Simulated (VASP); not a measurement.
# Sr3SnO (Pm-3m) in VASP: notebook, part 2 of 2

VASP 6.6.1. The steps go on from the part before.

**4. Relaxation of cell and atoms, LDA**

INCAR reads:

```
SYSTEM = Sr3SnO
PREC = Accurate
ENCUT = 600
EDIFF = 1E-7
ISMEAR = -1
SIGMA = 0.05
LREAL = .FALSE.
LASPH = .TRUE.
NELM = 100
ALGO = Fast
ISIF = 3
LWAVE = .FALSE.
LCHARG = .FALSE.
GGA = CA
IBRION = 2
NSW = 40
EDIFFG = -0.02
```

KPOINTS reads:

```
Automatic mesh
0
G
  5 5 5
  0 0 0
```

POSCAR reads:

```
Sr3SnO
1.0
    5.1200000000      0.0000000000      0.0000000000
    0.0000000000      5.1200000000      0.0000000000
    0.0000000000      0.0000000000      5.1200000000
Sn Sr O
1 3 1
Direct
    0.0000000000      0.0000000000      0.0000000000
    0.5000000000      0.5000000000      0.0000000000
    0.5000000000      0.0000000000      0.5000000000
    0.0000000000      0.5000000000      0.5000000000
    0.5000000000      0.5000000000      0.5000000000
```

Potentials or basis: VASP PAW LDA potentials, release 64 (Sn_d, Sr_sv, O).

Launch:

```console
cat potpaw_LDA.64/Sn_d/POTCAR potpaw_LDA.64/Sr_sv/POTCAR potpaw_LDA.64/O/POTCAR > POTCAR
mpirun -np 1 vasp_std > vasp.out
```

OUTCAR:

```text
SYSTEM = Sr3SnO
   PREC = Accurate
   ENCUT = 600
   EDIFF = 1E-7
   ISMEAR = -1
   LREAL = .FALSE.
   LASPH = .TRUE.
   NELM = 100
   ISIF = 3
   GGA = CA
   IBRION = 2
   NSW = 40
   EDIFFG = -0.02

 ion  position               nearest neighbor table
   1  0.000  0.000  0.000-   2 3.62   3 3.62   4 3.62   3 3.62   4 3.62   2 3.62   4 3.62   4 3.62
                             2 3.62   3 3.62   3 3.62   2 3.62
   2  0.500  0.500  0.000-   5 2.56   5 2.56   4 3.62   1 3.62   3 3.62   4 3.62   3 3.62   1 3.62
                             3 3.62   3 3.62   1 3.62   4 3.62   4 3.62   1 3.62
   3  0.500  0.000  0.500-   5 2.56   5 2.56   4 3.62   1 3.62   1 3.62   2 3.62   2 3.62   4 3.62
                             2 3.62   2 3.62   1 3.62   4 3.62   1 3.62   4 3.62
   4  0.000  0.500  0.500-   5 2.56   5 2.56   3 3.62   1 3.62   1 3.62   2 3.62   1 3.62   3 3.62
                             1 3.62   2 3.62   3 3.62   2 3.62   2 3.62   3 3.62
   5  0.500  0.500  0.500-   2 2.56   3 2.56   4 2.56   2 2.56   3 2.56   4 2.56

  LATTYP: Found a simple cubic cell.
 ALAT       =     5.1200000000

  Lattice vectors:

 A1 = (   5.1200000000,   0.0000000000,   0.0000000000)
 A2 = (   0.0000000000,   5.1200000000,   0.0000000000)
 A3 = (   0.0000000000,   0.0000000000,   5.1200000000)

Analysis of symmetry for initial positions (statically):
=====================================================================
 Subroutine PRICEL returns:
 Original cell was already a primitive cell.

 Routine SETGRP: Setting up the symmetry group for a
 simple cubic supercell.

 Subroutine GETGRP returns: Found 48 space group operations
 (whereof 48 operations were pure point group operations)
 out of a pool of 48 trial point group operations.

The static configuration has the point symmetry O_h .

Analysis of symmetry for dynamics (positions and initial velocities):
[... 153 lines left out ...]
  energy without entropy =      -24.04134441  energy(sigma->0) =      -24.04267737

------------------------ aborting loop EDIFF was not reached (unconverged)  ----------------------------

  FORCE on cell =-STRESS in cart. coord.  units (eV):
  Direction    XX          YY          ZZ          XY          YZ          ZX
  --------------------------------------------------------------------------------------
  -------------------------------------------------------------------------------------
  Total       -2.1252246     -2.1252246     -2.1252246     -0.0000000     -0.0000000      0.0000000
  in kB      -25.3691272    -25.3691272    -25.3691272     -0.0000000     -0.0000000      0.0000000
  external PRESSURE =     -25.3691272 kB  Pullay stress =       0.0000000 kB
[... 26 lines left out ...]
--------------------------------------- Ionic step        2  -------------------------------------------

 number of electron      50.0000009 magnetization

------------------------ aborting loop because EDIFF is reached ----------------------------------------

  FORCE on cell =-STRESS in cart. coord.  units (eV):
  Direction    XX          YY          ZZ          XY          YZ          ZX
  --------------------------------------------------------------------------------------
  -------------------------------------------------------------------------------------
  Total        0.4520129      0.4520129      0.4520129      0.0000000      0.0000000      0.0000000
  in kB        5.7417632      5.7417632      5.7417632      0.0000000      0.0000000      0.0000000
  external PRESSURE =       5.7417632 kB  Pullay stress =       0.0000000 kB
[... 26 lines left out ...]
--------------------------------------- Ionic step        3  -------------------------------------------

 number of electron      50.0000007 magnetization

 Free energy of the ion-electron system (eV)
  ---------------------------------------------------
  ext. energy  EPLUGINS =         0.00000000
  ---------------------------------------------------
  free energy    TOTEN  =       -24.09994280 eV

  energy without entropy =      -24.09743409  energy(sigma->0) =      -24.09868844

 E-fermi :   4.5568     XC(G=0):  -9.8870

 val. band max:        4.2919736273   @ k =   0.0000   0.0000   0.0000
 cond. band min:       4.6444819182   @ k =   0.2000   0.0000   0.0000
 fundamental gap:      0.3525082908
 Fermi energy:         4.5567900026

 k-point     1 :       0.0000    0.0000    0.0000
  band No.  band energies     occupation
      1     -31.0880      2.00000
      2     -30.9232      2.00000
      3     -30.9232      2.00000
      4     -15.8467      2.00000
      5     -15.8467      2.00000
      6     -15.8467      2.00000
[... 319 lines left out ...]
     29       7.1813      0.00000
     30      38.0065      0.00000

------------------------ aborting loop because EDIFF is reached ----------------------------------------

  FORCE on cell =-STRESS in cart. coord.  units (eV):
  Direction    XX          YY          ZZ          XY          YZ          ZX
  --------------------------------------------------------------------------------------
  -------------------------------------------------------------------------------------
  Total        0.0013276      0.0013276      0.0013276      0.0000000     -0.0000000     -0.0000000
  in kB        0.0166914      0.0166914      0.0166914      0.0000000     -0.0000000     -0.0000000
  external PRESSURE =       0.0166914 kB  Pullay stress =       0.0000000 kB
[... 20 lines left out ...]
  FREE ENERGIE OF THE ION-ELECTRON SYSTEM (eV)
  ---------------------------------------------------
  free  energy   TOTEN  =       -24.0999427979 eV

  energy  without entropy=      -24.0974340886  energy(sigma->0) =      -24.09868844

 reached required accuracy - stopping structural energy minimisation
```

OSZICAR:

```text
N       E                     dE             d eps       ncg     rms          rms(c)
DAV:   1     0.533826311342E+03    0.53383E+03   -0.25742E+04   600   0.198E+03
DAV:   2     0.395285439760E+02   -0.49430E+03   -0.47818E+03   670   0.519E+02
DAV:   3    -0.221043487975E+02   -0.61633E+02   -0.60513E+02   820   0.161E+02
[... 168 lines left out ...]
RMM:  15    -0.240999422749E+02   -0.24513E-06   -0.22169E-06   645   0.734E-03    0.177E-04
RMM:  16    -0.240999424537E+02   -0.17876E-06   -0.16330E-06   608   0.642E-03    0.754E-05
RMM:  17    -0.240999426008E+02   -0.14719E-06   -0.13973E-06   625   0.587E-03    0.146E-04
RMM:  18    -0.240999427158E+02   -0.11491E-06   -0.10977E-06   571   0.509E-03    0.192E-04
RMM:  19    -0.240999427979E+02   -0.82140E-07   -0.81852E-07   559   0.460E-03
   3 F= -.24099943E+02 E0= -.24098688E+02  d E =-.559325E-01
```

CONTCAR:

```text
Sr3SnO
   1.00000000000000
     5.0322732337544265    0.0000000000000000    0.0000000000000000
    -0.0000000000000000    5.0322732337544265    0.0000000000000000
    -0.0000000000000000   -0.0000000000000000    5.0322732337544265
  Sn              Sr              O
     1     3     1
Direct
     0.0000000000000000    0.0000000000000000    0.0000000000000000
     0.5000000000000000    0.5000000000000000    0.0000000000000000
     0.5000000000000000    0.0000000000000000    0.5000000000000000
     0.0000000000000000    0.5000000000000000    0.5000000000000000
     0.5000000000000000    0.5000000000000000    0.5000000000000000

  0.00000000E+00  0.00000000E+00  0.00000000E+00
  0.00000000E+00  0.00000000E+00  0.00000000E+00
  0.00000000E+00  0.00000000E+00  0.00000000E+00
  0.00000000E+00  0.00000000E+00  0.00000000E+00
  0.00000000E+00  0.00000000E+00  0.00000000E+00
```

Run time: 11 min. Hardware: 1 thread of Intel Xeon Platinum 8488C (Sapphire Rapids), shared host; peak memory 0.25 GiB.

Results:

| Quantity | Value |
| --- | --- |
| Free energy | -24.0999 eV |
| Relaxed volume | 25.49 Å³/atom |
| Relaxed cell | a = 5.032 Å, b = 5.032 Å, c = 5.032 Å, α = 90.00°, β = 90.00°, γ = 90.00° |
| Space group after relaxing (to 0.05 Å) | Pm-3m (No. 221) |
| Energy gained by relaxing | 11.2 meV/atom |
| Ionic steps | 3 |
| Pressure after relaxing | 0.0 GPa |
| Band gap on the k mesh | none (metal or under the smearing width) |

Step by step:
| step | energy change (eV) | largest force (eV/Å) | pressure (GPa) | volume (Å³) |
| --- | --- | --- | --- | --- |
| 1 | 0.0000 | 0.0000 | -2.54 | 134.22 |
| 2 | -0.0536 | 0.0000 | 0.57 | 126.13 |
| 3 | -0.0559 | 0.0000 | 0.00 | 127.44 |

Final structure:
```cif
data_structure
_symmetry_space_group_name_H-M 'P 1'
_symmetry_Int_Tables_number 1
_cell_length_a 5.0323
_cell_length_b 5.0323
_cell_length_c 5.0323
_cell_angle_alpha 90.000
_cell_angle_beta 90.000
_cell_angle_gamma 90.000
_cell_volume 127.44
loop_
_atom_site_label
_atom_site_type_symbol
_atom_site_fract_x
_atom_site_fract_y
_atom_site_fract_z
_atom_site_occupancy
Sn1 Sn 0.00000 0.00000 0.00000 1
Sr1 Sr 0.50000 0.50000 0.00000 1
Sr2 Sr 0.50000 0.00000 0.50000 1
Sr3 Sr 0.00000 0.50000 0.50000 1
O1 O 0.50000 0.50000 0.50000 1
```

**5. Relaxation of cell and atoms, PBEsol**

INCAR reads:

```
ALGO = Normal ; EDIFF = 1E-6
EDIFFG = -0.01 ; ENCUT = 600
GGA = PS ; IBRION = 2
ISIF = 3 ; ISMEAR = -1
LASPH = True ; LCHARG = False
LREAL = False ; LWAVE = False
NELM = 60 ; NSW = 40
PREC = Accurate ; SIGMA = 0.05
```

KPOINTS reads:

```
k-points
0
Gamma
  5 5 5
```

POSCAR is that of step 4.

Potentials or basis: VASP PAW PBE potentials, release 64 (Sn_d, Sr_sv, O).

Launch:

```console
cat potpaw_PBE.64/Sn_d/POTCAR potpaw_PBE.64/Sr_sv/POTCAR potpaw_PBE.64/O/POTCAR > POTCAR
mpirun -np 1 vasp_std > vasp.out
```

Run time: 2 min. Hardware: 1 thread of Intel Xeon Platinum 8488C (Sapphire Rapids), shared host; peak memory 0.29 GiB.

The run converged. Its results:

```
Free energy                            : -22.8208 eV
Relaxed volume                         : 26.50 Å³/atom
Relaxed cell                           : a = 5.098 Å, b = 5.098 Å, c = 5.098 Å, α = 90.00°, β = 90.00°, γ = 90.00°
Space group after relaxing (to 0.05 Å) : Pm-3m (No. 221)
Energy gained by relaxing              : 0.7 meV/atom
Ionic steps                            : 3
Pressure after relaxing                : 0.0 GPa
Band gap on the k mesh                 : none (metal or under the smearing width)
```

The path:
```csv
step,energy change (eV),largest force (eV/Å),pressure (GPa),volume (Å³)
1,0.0000,0.0000,-0.61,134.22
2,-0.0032,0.0000,0.10,132.24
3,-0.0033,0.0000,0.00,132.50
```

Final structure:
```yaml
crystal:
  lattice:
    - [5.09810, 0.00000, 0.00000]
    - [0.00000, 5.09810, 0.00000]
    - [0.00000, 0.00000, 5.09810]
  atoms:
    - { symbol: Sn, position: [0.00000, 0.00000, 0.00000] }
    - { symbol: Sr, position: [0.50000, 0.50000, 0.00000] }
    - { symbol: Sr, position: [0.50000, 0.00000, 0.50000] }
    - { symbol: Sr, position: [0.00000, 0.50000, 0.50000] }
    - { symbol: O, position: [0.50000, 0.50000, 0.50000] }
```

Levels at points of the mesh, in eV from the Fermi level:
```tsv
k point	band 23	band 24	band 25	band 26	band 27	band 28
(0.00, 0.00, 0.00)	-0.23	-0.23	0.09	0.09	0.09	0.50
```

Caveat: the PAW data sets were made with another functional, which shifts forces and pressure a little.

**6. Overview**

```tsv
level	potentials or basis	cutoff (eV)	gap on the mesh (eV)	pressure (GPa)	relaxed volume (Å³/atom)
PBE	VASP PAW PBE potentials, release 64 (Sn_d, Sr_sv, O)	600	none	0.0	27.78
PBE	VASP PAW PBE potentials, release 64 (Sn_d_GW, Sr_sv_GW, O_GW)	680	none	0.0	27.67
LDA	VASP PAW LDA potentials, release 64 (Sn_d, Sr_sv, O)	600	none	0.0	25.49
PBEsol	VASP PAW PBE potentials, release 64 (Sn_d, Sr_sv, O)	600	none	0.0	26.50
```

Alike in all rows: task relaxation of cell and atoms; no spin polarisation; cell relaxed; k mesh 5 × 5 × 5; smearing fermi-dirac 0.05 eV.

Caveats: the PAW data sets were made with another functional, which shifts forces and pressure a little (some runs).

Absolute energies hang on the potentials; compare differences alone.
